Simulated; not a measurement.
# SbSBr — electric field gradients

The cell is a structure deposited in the COD, ions relaxed with PBE at fixed cell.

Space group Pnma (No. 62); a = 8.2600, b = 3.9700, c = 9.7900 Å.

```
site  Wyckoff  site symmetry       x       y       z
  Sb       4c            .m.  0.1213  0.2500  0.8668
   S       4c            .m.  0.8358  0.2500  0.9535
  Br       4c            .m.  0.5152  0.2500  0.1773
```

One atom of each set is listed.

The numbers come from a DFT calculation (PBE, plane waves and PAW, scalar-relativistic, 420 eV cutoff, Γ-centred 4×7×3 k-points, Fermi–Dirac smearing 0.02 eV).

Conventions: |V_zz| ≥ |V_yy| ≥ |V_xx|, η = (V_xx − V_yy)/V_zz, C_Q = eQV_zz/h. ν_Q = 3|C_Q|/[2I(2I − 1)].

¹²¹Sb: I = 5/2, Q = -543.0 mb; S-33: I = 3/2, Q = -69.40 mb; Br-79: I = 3/2, Q = 308.7 mb. Q values from Pyykkö, Mol. Phys. 116, 1328 (2018).

```json
{"site": "Sb", "atoms": "4", "first shell": "3 S at 2.51–2.68 Å, 2 Br at 2.94 Å; also 1 S at 3.60 Å, 2 Br at 3.63 Å", "C_Q (MHz)": "257", "η": "0.15", "ν_Q (MHz)": "38.5"}
{"site": "S", "atoms": "4", "first shell": "3 Sb at 2.51–2.68 Å", "C_Q (MHz)": "-9.50", "η": "0.97", "ν_Q (MHz)": "4.75"}
{"site": "Br", "atoms": "4", "first shell": "2 Sb at 2.94 Å, angle 85°; also 2 Sb at 3.63 Å", "C_Q (MHz)": "-158", "η": "0.39", "ν_Q (MHz)": "78.9"}
```

At Br V_zz stands upright on the plane of its two bonds (within 5°).

Without spin–orbit coupling (the program notes it for Sb) the gradients can shift by some per cent, and by up to a factor of two, as the program warns. With these PAW files V_zz is typically within 2 to 3 % of all-electron values, but misses above 10 % occur on Sb. Where η is near 1 the sign of V_zz means little.

The run behind this (12 atoms in its input) took 1.8 min of wall time on one thread of Arm Neoverse V1. Command: `dft run input.yaml --threads 1 --pin off --max-ram 2560MiB --backend cpu --events-out ev --progress --plain --runs-dir out`. The host was shared, and the program was a development build.
